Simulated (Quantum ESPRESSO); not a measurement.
# Ti2Pd in Quantum ESPRESSO: convergence with k mesh

Input of the first run (k mesh 2 × 2 × 2); the others differ in this setting and in those tied to it:

The input pw.in:

```
&CONTROL
  calculation = 'scf'
  prefix = 'pwscf'
  outdir = './tmp'
  pseudo_dir = './pseudo'
  tprnfor = .true.
  tstress = .true.
  disk_io = 'nowf'
/
&SYSTEM
  ibrav = 0
  nat = 3
  ntyp = 2
  ecutwfc = 45
  ecutrho = 360
  nbnd = 28
  occupations = 'smearing'
  smearing = 'fd'
  degauss = 0.00734986
/
&ELECTRONS
  conv_thr = 6d-10
  electron_maxstep = 120
  mixing_beta = 0.5
/
ATOMIC_SPECIES
Pd   106.4200 pd_pbe_v1.4.uspp.F.UPF
Ti    47.8670 ti_pbe_v1.4.uspp.F.UPF
CELL_PARAMETERS angstrom
  -1.5450000000    1.5450000000    5.0270000000
   1.5450000000   -1.5450000000    5.0270000000
   1.5450000000    1.5450000000   -5.0270000000
ATOMIC_POSITIONS crystal
Pd     0.0000000000    0.0000000000    0.0000000000
Ti     0.6600000000    0.6600000000    0.0000000000
Ti     0.3400000000    0.3400000000    0.0000000000
K_POINTS automatic
2 2 2 0 0 0
```

Potentials or basis: GBRV 1.5 PBE.

Command:

```console
$ OMP_NUM_THREADS=1 pw.x -in pw.in > pw.out
```

Hardware: 1 thread of Arm Neoverse V2, on a shared host.

Task: The values tried are 2 × 2 × 2, 3 × 3 × 3, 4 × 4 × 4, 6 × 6 × 6, 8 × 8 × 8, 9 × 9 × 9, 10 × 10 × 10, 12 × 12 × 12, 14 × 14 × 14, loosest first. From which on does the largest force stay within 0.005 eV/Å of the tightest run that finished?

Result: From 9 × 9 × 9 on.

```
      k mesh  energy less the tightest run, at zero smearing (meV/atom)  pressure (GPa)  largest force (eV/Å)  SCF cycles  CPU time (s)  peak memory (GiB)
   2 × 2 × 2                                                     326.27            4.73                 0.127          22            27               0.17
   3 × 3 × 3                                                     -32.01            2.37                 1.186          17            26               0.17
   4 × 4 × 4                                                      -8.84            2.70                 0.404          17            47               0.17
   6 × 6 × 6                                                      -1.04            2.65                 0.690          15            86               0.19
   8 × 8 × 8                                                      -0.28            2.63                 0.750          15           160               0.21
   9 × 9 × 9                                                      -0.27            2.60                 0.747          15           190               0.22
10 × 10 × 10                                                      -0.11            2.62                 0.748          15           250               0.24
12 × 12 × 12                                                       0.08            2.61                 0.746          15           420               0.28
14 × 14 × 14                                                       0.00            2.61                 0.745          15           600               0.34
```

Against the tightest run, the energy stays within 1 meV/atom from 8 × 8 × 8 on; the pressure stays within 0.1 GPa from 4 × 4 × 4 on. Meshes of other sizes hit other points, so gaps and Fermi surfaces needn't settle smoothly. The tightest run that finished is the yardstick and may itself not be fully converged.

Quantum ESPRESSO was version 7.5.
